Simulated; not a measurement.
# NbH2: core levels

Wanted: core-level energies of NbH2, as photoemission would probe them. The cell is a structure deposited in the COD. Planned: a relaxation, then core holes.

Method: DFT, PBE, plane-wave PAW, default files, scalar-relativistic.

### 1 Starting point

It takes space group Fm-3m (No. 225, cubic). The conventional cell has a = 4.563 Å, b = 4.563 Å, c = 4.563 Å, α = 90.00°, β = 90.00°, γ = 90.00°. Nb (site symmetry m-3m) is surrounded by 8 H at 1.98 Å. Around H (site symmetry -43m) lie 4 Nb at 1.98 Å.

Coordinates:

```cif
data_structure
_symmetry_space_group_name_H-M 'P 1'
_symmetry_Int_Tables_number 1
_cell_length_a 3.2265
_cell_length_b 3.2265
_cell_length_c 3.2265
_cell_angle_alpha 60.000
_cell_angle_beta 60.000
_cell_angle_gamma 60.000
_cell_volume 23.75
loop_
_atom_site_label
_atom_site_type_symbol
_atom_site_fract_x
_atom_site_fract_y
_atom_site_fract_z
_atom_site_occupancy
Nb1 Nb 0.00000 0.00000 0.00000 1
H1 H 0.25000 0.25000 0.25000 1
H2 H 0.75000 0.75000 0.75000 1
```

### 2 Relaxing the atoms in the given cell

Contents of input.yaml:

```yaml
crystal:
  lattice:
    - [0.0, 2.2815, 2.2815]
    - [2.2815, 0.0, 2.2815]
    - [2.2815, 2.2815, 0.0]
  atoms:
    - { symbol: Nb, position: [0.0, 0.0, 0.0] }
    - { symbol: H, position: [0.25, 0.25, 0.25] }
    - { symbol: H, position: [0.75, 0.75, 0.75] }
kpoints:
  mp_grid: { grid: [10, 10, 10] }
scf:
  occupations: { method: fermi_dirac, width: 0.05 }
hamiltonian:
  xc: pbe
  pseudopotentials: { kind: paw }
output:
  forces: true
  stress: true
  populations: true
  efg:
    quadrupole_moments_barn: { Nb: -0.32, H: 0.00285783 }
    contact_densities: true
relax:
  f_tol: 0.02
  max_steps: 60
```

Launch:

```sh
dft run input.yaml --threads 1 --pin off --max-ram 2560MiB --backend cpu --events-out ev --progress --plain --runs-dir out
```

Output, cut to the lines that bear on the results:

```text
Warning: output.stress: scf.convergence.dr2_threshold = 1e-7 eV (the SCF's general default) is looser than the 3e-10 eV advised for a printed stress (1e-10 eV for each atom of the cell: 3). What an SCF threshold leaves in a stress goes as its square root, and in the free energy as the [...]
Warning: RAYON_NUM_THREADS=1 ignored (pool sized by the plan → 1); use --threads N
Nb: output.efg is read without spin–orbit coupling, which moves field gradients at and beside such atoms by some per cent and up to a factor of two; PAW files take it under magnetization.noncollinear and magnetization.spin_orbit
[...]
Pseudopotentials: kind: paw
Pseudopotential: Nb, paw, valence charge 13, recommended cutoff 420 eV (normal), Nb.paw
Pseudopotential: H, paw, valence charge 1, recommended cutoff 420 eV (normal), H.paw
Functional definition: PBE
[...]
Crystal: 3 atoms, lattice volume = 23.752 Å³
Basis set: ecut = 420 eV, 459 PW (Γ), exchange–correlation on 48×48×48 points (8 copies of the dense FFT grid, shifted against one another)
Bands: 12, of which v1, the nominal top of the filled ones, is band 8 counted from 1 (7 counted from 0)
Symmetry: 48 space group operations
Space group: Fm-3m (ITA 225), of the structure as read, at distance tolerance 2.9e-5 Å
k-points: 47 of 1000
[...]
SCF iter   1: F=—  HF=-4584.772315 eV  |F-HF|=—  |Δ(HF+E_count)|=         —  Δρ=1.70e-3  dr2=4.05e-4  ethr=1.77e-3  ⟨swp⟩=5.3  Hψ=3165  notcnv=0
[...]
Fermi energy:    15.132895 eV
[...]
--- Forces (eV/Å), atoms counted from 1 ---
  atom   1  Nb     0.00000000     0.00000000    -0.00000000
  atom   2  H     -0.00000000     0.00000000     0.00000000
  atom   3  H      0.00000000     0.00000000     0.00000000
[...]
--- Stress (GPa, compression-positive) ---
       -0.410707       0.000000      -0.000000
       -0.000000      -0.410707       0.000000
       -0.000000      -0.000000      -0.410707
  P = ⅓ Tr σ = -0.4107 GPa (-4.107 kbar)
--- PAW observables at the nuclei: V_zz in 10²¹ V/m², potentials from the cell's mean, atoms counted from 1 ---
  atom   1  Nb V_zz =    -0.000000   η = 0.0000   by run symmetry: forbidden   C_q = +0.0000 MHz
            electrostatic potential = -6140.599557 V   contact ρ = 540894.369053 e/Å³
  atom   2  H  V_zz =    +0.000000   η = 0.0000   by run symmetry: forbidden   C_q = +0.0000 MHz
            electrostatic potential = -49.520811 V   contact ρ = 2.949597 e/Å³
  atom   3  H  V_zz =    +0.000000   η = 0.0000   by run symmetry: forbidden   C_q = +0.0000 MHz
            electrostatic potential = -49.520811 V   contact ρ = 2.949597 e/Å³
--- Band table (eV; the first three rows and the last of 47) ---
  k-point 0: bands = ["-40.2630", "-16.0432", "-16.0432", "-16.0432", "4.4578", "13.8091", "13.8091", "13.8091", "13.9220", "16.4043", "16.4043", "27.3286"]
[...]
--- Relaxed structure (1 steps of the walk, 1 accepted, 0 SCFs on fresh bases) ---
  F+E_penalty+E_count = -4584.77324847 eV   max|allowed force component| = 1.253e-18 eV/Å
  atoms:
    - { symbol: Nb, position: [0.0, 0.0, 0.0] }
    - { symbol: H, position: [0.25, 0.25, 0.25] }
    - { symbol: H, position: [0.7500000000000001, 0.7500000000000001, 0.7500000000000001] }
--- Löwdin populations: 3 sites ---
  site symbol       q [e]
     0     Nb     12.7779
     1      H      1.0871
     2      H      1.0871
  spilling = 0.003187 (of n_electrons = 15.000000)
```

Wall time 2.1 s (1 thread of Arm Neoverse V2, shared host); peak memory 0.32 GiB.

No atom moved: the forces were under the tolerance from the start.

At the end: no gap over 0.1 eV on the mesh, largest force 0.000 eV/Å, pressure -0.4 GPa.

Site by site (atoms counted from 1):

| site | atoms | first shell | V_zz (10²¹ V/m²) | η | C_Q (MHz) |
| --- | --- | --- | --- | --- | --- |
| Nb | 1 | 8 H at 1.98 Å | 0.00 | – | 0 (⁹³Nb) |
| H | 2, 3 | 4 Nb at 1.98 Å | 0.00 | – | 0 (²H) |

Conventions: |V_zz| ≥ |V_yy| ≥ |V_xx|, η = (V_xx − V_yy)/V_zz, C_Q = eQV_zz/h. Quadrupole moments are those of Pyykkö's year-2017 table.

### 3 Core holes

Contents of input.yaml:

```yaml
crystal:
  lattice:
    - [0.0, 4.563, 4.563]
    - [4.563, 0.0, 4.563]
    - [4.563, 4.563, 0.0]
  atoms:
    - { symbol: Nb, position: [0.0, 0.0, 0.0] }
    - { symbol: Nb, position: [0.0, 0.0, 0.5] }
    - { symbol: Nb, position: [0.0, 0.5, 0.0] }
    - { symbol: Nb, position: [0.0, 0.5, 0.5] }
    - { symbol: Nb, position: [0.5, 0.0, 0.0] }
    - { symbol: Nb, position: [0.5, 0.0, 0.5] }
    - { symbol: Nb, position: [0.5, 0.5, 0.0] }
    - { symbol: Nb, position: [0.5, 0.5, 0.5] }
    - { symbol: H, position: [0.125, 0.125, 0.125] }
    - { symbol: H, position: [0.125, 0.125, 0.625] }
    - { symbol: H, position: [0.125, 0.625, 0.125] }
    - { symbol: H, position: [0.125, 0.625, 0.625] }
    - { symbol: H, position: [0.625, 0.125, 0.125] }
    - { symbol: H, position: [0.625, 0.125, 0.625] }
    - { symbol: H, position: [0.625, 0.625, 0.125] }
    - { symbol: H, position: [0.625, 0.625, 0.625] }
    - { symbol: H, position: [0.375, 0.375, 0.375] }
    - { symbol: H, position: [0.375, 0.375, 0.875] }
    - { symbol: H, position: [0.375, 0.875, 0.375] }
    - { symbol: H, position: [0.375, 0.875, 0.875] }
    - { symbol: H, position: [0.875, 0.375, 0.375] }
    - { symbol: H, position: [0.875, 0.375, 0.875] }
    - { symbol: H, position: [0.875, 0.875, 0.375] }
    - { symbol: H, position: [0.875, 0.875, 0.875] }
kpoints:
  mp_grid: { grid: [5, 5, 5] }
scf:
  occupations: { method: fermi_dirac, width: 0.05 }
hamiltonian:
  xc: pbe
  pseudopotentials: { kind: paw }
output:
  forces: true
  efg:
    quadrupole_moments_barn: { Nb: -0.32, H: 0.00285783 }
    contact_densities: true
  core_levels: { shells: { Nb: "3d" }, counted_from: fermi_level, add_spin: always }
```

Launch:

```sh
dft run input.yaml --threads 1 --pin off --max-ram 2560MiB --backend cpu --events-out ev --progress --plain --runs-dir out
```

Output, cut to the lines that bear on the results:

```text
Warning: RAYON_NUM_THREADS=1 ignored (pool sized by the plan → 1); use --threads N
Nb: output.efg is read without spin–orbit coupling, which moves field gradients at and beside such atoms by some per cent and up to a factor of two; PAW files take it under magnetization.noncollinear and magnetization.spin_orbit
[...]
[... 4 set-up lines as earlier in the session ...]
[...]
Crystal: 24 atoms, lattice volume = 190.012 Å³
Basis set: ecut = 420 eV, 3719 PW (Γ), exchange–correlation on 90×90×90 points (8 copies of the dense FFT grid, shifted against one another)
Bands: 84, of which v1, the nominal top of the filled ones, is band 60 counted from 1 (59 counted from 0)
Symmetry: 384 space group operations
[...]
            electrostatic potential = -49.520819 V   contact ρ = 2.949599 e/Å³
[...]
            electrostatic potential = -49.520819 V   contact ρ = 2.949599 e/Å³
[...]
            electrostatic potential = -49.520819 V   contact ρ = 2.949599 e/Å³
[...]
            electrostatic potential = -49.520819 V   contact ρ = 2.949599 e/Å³
[...]
            electrostatic potential = -49.520819 V   contact ρ = 2.949599 e/Å³
--- Band table (eV; the first three rows and the last of 10) ---
[...]
--- Core levels from the Fermi level (as output.core_levels.counted_from types it; a hole's nearest image at 6.5 Å) ---
  the holes have spin, as output.core_levels.add_spin types it
  atom         alike  shell      binding/eV   shift/eV difference/eV images/eV   SCF
  Nb 0             8     3d         202.310     +0.000       202.310         –    13
  the dataset of Nb with a 3d hole: scattering error 0.003 eV; free atom: scalar-relativistic, large and small components
  the two lines of Nb's 3d: 3d3/2 +1.656 eV and 3d5/2 -1.104 eV off its levels, 2 : 3 in strength
```

Wall time 37 s (1 thread of Arm Neoverse V2, shared host); peak memory 0.7 GiB.

Binding energies from the Fermi level:

```tsv
atom	shell	alike	binding, weighted centre (eV)	shift (eV)	image term (eV)	lines (eV)
Nb 1	3d	8	202.31	+0.00	0.00	3d3/2 203.97, 3d5/2 201.21
```

Atoms are counted from 1 here and from 0 in the log's table.

Simulated Nb 3d line (Gaussians 0.9 eV wide):

binding energy (eV), intensity and a bar:
```
   198.71          0 
   199.12          0 
   199.51          0 
   199.93          0 
   200.34          8 ##
   200.76         50 ###############
   201.15         99 ##############################
   201.56         65 ####################
   201.98         13 ####
   202.39          1 
   202.78          1 
   203.20          9 ###
   203.61         43 #############
   204.03         66 ####################
   204.42         33 ##########
   204.83          5 ##
   205.25          0 
   205.66          0 
   206.05          0 
   206.47          0
```

### 4 Results

```
                                               quantity                                                                        value
Nb 3d binding energy (weighted centre of the two lines)                            202.31 eV; offsets 3d3/2 +1.66 eV, 3d5/2 -1.10 eV
                                         state (step 2)  no gap over 0.1 eV on the mesh, largest force 0.000 eV/Å, pressure -0.4 GPa
                       V_zz by site, step 2 (10²¹ V/m²)                                                         all zero by symmetry
                         contact density, step 2 (a₀⁻³)                                                            Nb 80152.3, H 0.4
```

The levels are counted from the Fermi level. Absolute values at this level can be off by an eV or more, and the 3d and 4f lines of heavy atoms by several eV. Multiplets and satellites aren't calculated. A hole's nearest image is 6.5 Å away in this 24-atom cell. All gradients vanish by symmetry in step 2.
